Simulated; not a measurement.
A 6-atom cell of Mo₂SeS₃ (P3m1) from a materials database, relaxed with r2SCAN+rVV10. The symmetry is P3m1 (No. 156, trigonal); conventional cell a = 3.205 Å, c = 12.596 Å, 18.67 Å³ an atom. Around Mo lie 6 S at 2.41 Å; around Mo lie 3 S at 2.40 Å and 3 Se at 2.52 Å; around Se lie 3 Mo at 2.52 Å; around S lie 3 Mo at 2.41 Å; around S lie 3 Mo at 2.40 Å.

The axes x, y and z are those of this cell:
```
Mo Se S
1.0
     3.20482    0.00000    0.00000
    -1.60241    2.77546    0.00000
     0.00000    0.00000   12.59609
Mo Se S
2 1 3
Cartesian
  0.0000 1.8503 9.4125
  0.0000 0.0000 3.2412
  0.0000 1.8503 1.5374
  0.0000 0.0000 10.9576
  0.0000 0.0000 7.8659
  0.0000 1.8503 4.7737
```

Unstrained: PBE gives an indirect gap of 0.748 eV, from Γ to K; the least direct gap is 1.221 eV at K. The r2SCAN gap is indirect, 0.808 eV (Γ to K), below the direct gap of 1.317 eV at K. The HSE06 gap is indirect, 1.175 eV (Γ to K), below the direct gap of 1.629 eV at K. Meshes: PBE 12×12×2, r2SCAN 12×12×2, HSE06 6×6×2. Strains are changes of length per length, and xy shears are angles. After each strain the atoms were relaxed again with r2SCAN+rVV10 within the symmetry that the strain leaves, so tilts or polar shifts that break it weren't tested; points keep the names that they have in the unstrained zone. The values are computed, spin-unpolarised, and not measurements.

Problem. Estimate what isotropic +2.3 % on every length does to the gap.

Solution. PBE: the gap goes from 0.748 to 0.420 eV (-0.328 eV). r2SCAN: the gap goes from 0.808 to 0.470 eV (-0.338 eV). HSE06: the gap goes from 1.175 to 0.807 eV (-0.368 eV).

Problem. Apply xy shear, engineering strain (angle) -0.58 %. How far does the gap move, against the unstrained cell?

Solution. PBE: the gap goes from 0.748 to 0.748 eV (0.000 eV); the edges go from Γ → K to Γ → (1/3, 0.336, 0). r2SCAN: the gap goes from 0.808 to 0.809 eV (+0.001 eV); the edges go from Γ → K to Γ → (1/3, 0.336, 0). HSE06: the gap goes from 1.175 to 1.175 eV (0.000 eV).

Problem. Estimate what uniaxial +4.0 % along y, other directions held does to the gap.

Solution. PBE: the gap goes from 0.748 to 0.402 eV (-0.346 eV); the edges go from Γ → K to Γ → (0.320, 0.339, 0.497). r2SCAN: the gap goes from 0.808 to 0.451 eV (-0.357 eV); the edges go from Γ → K to Γ → (0.320, 0.339, 0.497). HSE06: the gap goes from 1.175 to 0.789 eV (-0.386 eV); the edges go from Γ → K to Γ → (0.320, 0.339, 0.497).

The runs are scalar-relativistic, without spin-orbit coupling.

Where an edge lies off the special points, it is a point of the mesh or the k point where a search put PBE's edge or least direct gap, reused for the other functionals, whose own edges may lie a little apart.

Coordinates of k points refer to the reciprocal vectors of the primitive cell of the runs.

The meshes of the hybrids are coarse, so their gaps aren't converged to the digits shown.

Wall-clock times with 6 atoms in the input: PBE single point (4 runs), 4.8 to 20 s each; r2SCAN single point (4 runs), 12 to 47 s each; HSE06 single point (4 runs), 78 s to 2.7 min each. They ran on 4 threads of Arm Neoverse V1. Launch command: `dft run input.yaml --threads 4 --pin off --max-ram 4608MiB --backend cpu --events-out ev --progress --plain --runs-dir out`. This isn't a like-for-like benchmark. The hosts were shared, so the times are rough. The program was a development build.
